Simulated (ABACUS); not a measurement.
# HgS (Fm-3m) in ABACUS: notebook, part 2 of 2

ABACUS 3.10.1.

### Step 3. Single point, PBEsol

Contents of run_abacus.py:

```python
"""ABACUS run from a structure file: ASE reads it, the script writes STRU, KPT and INPUT."""
import re
import subprocess
from ase.io import read
from ase.units import Bohr

atoms = read("POSCAR")
atoms = atoms[(-atoms.numbers).argsort(kind="stable")]  # ABACUS lists atoms element by element
pseudo = {'Hg': 'Hg_ONCV_PBE-1.2.upf', 'S': 'S_ONCV_PBE-1.2.upf'}
orbital = {}
magmoms = None
kmesh = [6, 6, 6]
params = {
    'suffix': 'HgS',
    'calculation': 'scf',
    'basis_type': 'pw',
    'pseudo_dir': './',
    'symmetry': 1,
    'dft_functional': 'pbesol',
    'ecutwfc': 66,
    'pseudo_rcut': 7,
    'nspin': 1,
    'nbands': 23,
    'ks_solver': 'dav',
    'smearing_method': 'fd',
    'smearing_sigma': 0.00367493,
    'scf_thr': 1e-08,
    'scf_nmax': 100,
    'mixing_type': 'broyden',
    'mixing_beta': 0.7,
    'cal_force': 1,
    'cal_stress': 1,
    'out_chg': 1,
    'kpar': 4,
}

symbols = atoms.get_chemical_symbols()
elements = list(dict.fromkeys(symbols))
lines = ["ATOMIC_SPECIES"] + [f"{e} {atoms.get_masses()[symbols.index(e)]:.4f} {pseudo[e]}" for e in elements]
if orbital:
    lines += ["", "NUMERICAL_ORBITAL"] + [orbital[e] for e in elements]
lines += ["", "LATTICE_CONSTANT", f"{1 / Bohr:.10f}", "", "LATTICE_VECTORS"]
lines += [" ".join(f"{x:.10f}" for x in v) for v in atoms.cell]
lines += ["", "ATOMIC_POSITIONS", "Direct"]
for e in elements:
    lines += ["", e, "0.0", str(symbols.count(e))]
    for i, p in enumerate(atoms.get_scaled_positions(wrap=False)):
        if symbols[i] == e:
            mag = "" if magmoms is None else " mag " + " ".join(str(x) for x in (magmoms[i] if isinstance(magmoms[i], list) else [magmoms[i]]))
            lines.append(" ".join(f"{x:.10f}" for x in p) + " 1 1 1" + mag)
open("STRU", "w").write("\n".join(lines) + "\n")
open("KPT", "w").write("K_POINTS\n0\nGamma\n%d %d %d 0 0 0\n" % tuple(kmesh))
open("INPUT", "w").write("INPUT_PARAMETERS\n" + "".join(f"{k:<20s}{v}\n" for k, v in params.items()))

done = subprocess.run(['mpirun', '-np', '4', 'abacus'])
if done.returncode:
    raise SystemExit(done.returncode)
log = open("OUT.HgS/running_scf.log").read()
print("final energy (eV):", re.findall(r"FINAL_ETOT_IS (\S+)", log))
```

Contents of POSCAR:

```
HgS
1.0
    0.0000000000      2.7907650000      2.7907650000
    2.7907650000      0.0000000000      2.7907650000
    2.7907650000      2.7907650000      0.0000000000
Hg S
1 1
Direct
    0.0000000000      0.0000000000      0.0000000000
    0.5000000000      0.5000000000      0.5000000000
```

Potentials or basis: SG15 ONCV 1.2 PBE, plane waves.

Command:

```bash
> OMP_NUM_THREADS=1 python run_abacus.py > log
```

running log:

```text
ABACUS v3.10.1

               Atomic-orbital Based Ab-initio Computation at UStc

 ------------------------------------------------------------------------------------

 READING GENERAL INFORMATION
                           global_out_dir = OUT.HgS/
                           global_in_card = INPUT
                               pseudo_dir = ./
                              orbital_dir =
                                    DSIZE = 4
                                    GSIZE = 1

 READING UNITCELL INFORMATION
                                    ntype = 2
                  lattice constant (Bohr) = 1.88973
              lattice constant (Angstrom) = 1

 READING ATOM TYPE 1
                               atom label = Hg
                      L=0, number of zeta = 1
                      L=1, number of zeta = 1
                      L=2, number of zeta = 1
             number of atom for this type = 1

 READING ATOM TYPE 2
                               atom label = S
                      L=0, number of zeta = 1
                      L=1, number of zeta = 1
                      L=2, number of zeta = 1
             number of atom for this type = 1

                        TOTAL ATOM NUMBER = 2
DIRECT COORDINATES
    atom                   x                   y                   z     mag                  vx                  vy                  vz
taud_Hg1            0.0000000000        0.0000000000        0.0000000000  0.0000        0.0000000000        0.0000000000        0.0000000000
taud_S1            0.5000000000        0.5000000000        0.5000000000  0.0000        0.0000000000        0.0000000000        0.0000000000

                          Volume (Bohr^3) = 293.357
                             Volume (A^3) = 43.471

 Lattice vectors: (Cartesian coordinate: in unit of a_0)
                   +0            +2.79076            +2.79076
             +2.79076                  +0            +2.79076
             +2.79076            +2.79076                  +0
 Reciprocal vectors: (Cartesian coordinate: in unit of 2 pi/a_0)
            -0.179162           +0.179162           +0.179162
            +0.179162           -0.179162           +0.179162
            +0.179162           +0.179162           -0.179162
 The esolver type has been set to : ksdft_pw

                PAO radial cut off (Bohr) = 7

 Read in pseudopotential file is Hg_ONCV_PBE-1.2.upf
                     pseudopotential type = NC
          exchange-correlation functional = PBE
                 nonlocal core correction = 0
                        valence electrons = 20
                                     lmax = 3
                           number of zeta = 0
                     number of projectors = 8
                           L of projector = 0
                           L of projector = 0
                           L of projector = 1
                           L of projector = 1
                           L of projector = 2
                           L of projector = 2
                           L of projector = 3
                           L of projector = 3
 XC functional updated to : pbesol
          exchange-correlation functional = PBESOL
                PAO radial cut off (Bohr) = 7

 Read in pseudopotential file is S_ONCV_PBE-1.2.upf
                     pseudopotential type = NC
          exchange-correlation functional = PBE
                 nonlocal core correction = 0
                        valence electrons = 6
                                     lmax = 1
                           number of zeta = 0
                     number of projectors = 4
                           L of projector = 0
                           L of projector = 0
                           L of projector = 1
                           L of projector = 1
 XC functional updated to : pbesol
          exchange-correlation functional = PBESOL
     initial pseudo atomic orbital number = 0

 SETUP THE ELECTRONS NUMBER
            electron number of element Hg = 20
      total electron number of element Hg = 20
             electron number of element S = 6
       total electron number of element S = 6
            AUTOSET number of electrons:  = 26
                           occupied bands = 13
[... 81 lines left out ...]
                        ROTATION MATRICES = 48
                               nkstot_ibz = 16
K-POINTS REDUCTION ACCORDING TO SYMMETRY
     IBZ    DIRECT_X    DIRECT_Y    DIRECT_Z  WEIGHT  ibz2bz
       1  0.00000000  0.00000000  0.00000000  0.0046       0
       2  0.16666667  0.16666667  0.16666667  0.0370       1
       3  0.33333333  0.33333333  0.33333333  0.0370       2
       4  0.50000000  0.50000000  0.50000000  0.0185       3
       5  0.16666667  0.16666667  0.00000000  0.0278       7
       6  0.33333333  0.33333333  0.16666667  0.1111       8
[... 8 lines left out ...]
      15  0.50000000  0.33333333 -0.33333333  0.1111      52
      16  0.50000000  0.33333333 -0.16666667  0.0556      58

                               nkstot now = 16
[... K-POINTS DIRECT COORDINATES: 16 rows ...]

           k-point number in this process = 4
       minimum distributed K point number = 4
[... stars of the k points ...]

[... K-POINTS CARTESIAN COORDINATES: 4 rows ...]

[... K-POINTS DIRECT COORDINATES: 4 rows ...]

 SETUP PLANE WAVES FOR WAVE FUNCTIONS
     energy cutoff for wavefunc (unit:Ry) = 66
              fft grid for wave functions = [ 40, 40, 40 ]
                    number of plane waves = 3143
                         number of sticks = 283

 PARALLEL PW FOR WAVE FUNCTIONS
     PROC   COLUMNS(POT)             PW
        1            283           3143
 --------------- sum -------------------
        1            283           3143

 SETUP NONLOCAL PSEUDOPOTENTIALS IN PLANE WAVE BASIS
 Hg non-local projectors:
 projector 1 L=0
 projector 2 L=0
 projector 3 L=1
 projector 4 L=1
 projector 5 L=2
 projector 6 L=2
 projector 7 L=3
 projector 8 L=3
 S non-local projectors:
 projector 1 L=0
 projector 2 L=0
 projector 3 L=1
 projector 4 L=1
      TOTAL NUMBER OF NONLOCAL PROJECTORS = 40

 Init Non-Local PseudoPotential table :
 Init Non-Local-Pseudopotential done.

                                     npwx = 2685

 -------------------------------------------
 SELF-CONSISTENT
 -------------------------------------------
                                 init_chg = atomic

 PW ALGORITHM --------------- ION=   1  ELEC=   1--------------------------------
 Notice: Threshold on eigenvalues was too large.
 hsover_error=0.26 > DRHO=0.120002
 Origin diag ethr = 0.01
 New diag ethr = 0.000461546

 Density error is 0.117490714109
                          Error Threshold = 0.000461546422716
----------------------------------------------------------
     Energy           Rydberg                 eV
----------------------------------------------------------
 E_KohnSham     -330.3943837059      -4495.2462055980
 E_Harris       -334.7921612137      -4555.0810382411
 E_Fermi        0.7468112492         10.1608883197
----------------------------------------------------------
[... 87 lines left out ...]
 Density error is 2.19691997219e-09
                          Error Threshold = 5.87069479295e-11
----------------------------------------------------------
     Energy           Rydberg                 eV
----------------------------------------------------------
 E_KohnSham     -330.4405491109      -4495.8743181572
 E_KS(sigma->0) -330.4398995396      -4495.8654802856
 E_Harris       -330.4407587380      -4495.8771702798
 E_band         -32.3378586327       -439.9791385239
 E_one_elec     -178.1009263190      -2423.1874170172
 E_Hartree      93.5850746441        1273.2902629157
 E_xc           -31.6051009532       -430.0094588284
 E_Ewald        -214.3182973401      -2915.9500294842
 E_entropy(-TS) -0.0012991427        -0.0176757431
 E_descf        0.0000000000         0.0000000000
 E_exx          0.0000000000         0.0000000000
 E_Fermi        0.7530042679         10.2451486619
----------------------------------------------------------

 charge density convergence is achieved
 final etot is -4495.8743182 eV
 EFERMI = 10.245148662 eV

 STATE ENERGY(eV) AND OCCUPATIONS    NSPIN == 1
 1/4 kpoint (Cartesian) = 0.0000 0.0000 0.0000 (2685 pws)
       1       -104.161     0.00925926
       2       -52.3792     0.00925926
       3       -52.3792     0.00925926
       4       -52.3792     0.00925926
       5       -2.97591     0.00925926
       6        4.05712     0.00925926
[... 90 lines left out ...]
      22        27.1146        0.00000
      23        27.1146        0.00000

------------------------------------------------------------------------------------------
 TOTAL-FORCE (eV/Angstrom)
------------------------------------------------------------------------------------------
                       Hg1         0.0000000000         0.0000000000         0.0000000000
                        S1         0.0000000000         0.0000000000         0.0000000000
------------------------------------------------------------------------------------------

----------------------------------------------------------------
 TOTAL-STRESS (KBAR)
----------------------------------------------------------------
       -45.5405887817        -0.0000000000         0.0000000000
        -0.0000000000       -45.5405887817         0.0000000000
        -0.0000000000         0.0000000000       -45.5405887817
----------------------------------------------------------------
 TOTAL-PRESSURE: -45.540589 KBAR

 --------------------------------------------
 !FINAL_ETOT_IS -4495.8743181571835521 eV
 --------------------------------------------
```

What came out:

```yaml
Free_energy: -4495.8743 eV
Pressure: -4.6 GPa
Band_gap_on_the_k_mesh: none (metal or under the smearing width)
```

Caveat: the potentials were made for another functional, which shifts forces and pressure. The run has no spin-orbit coupling, so splittings on Hg are missing.
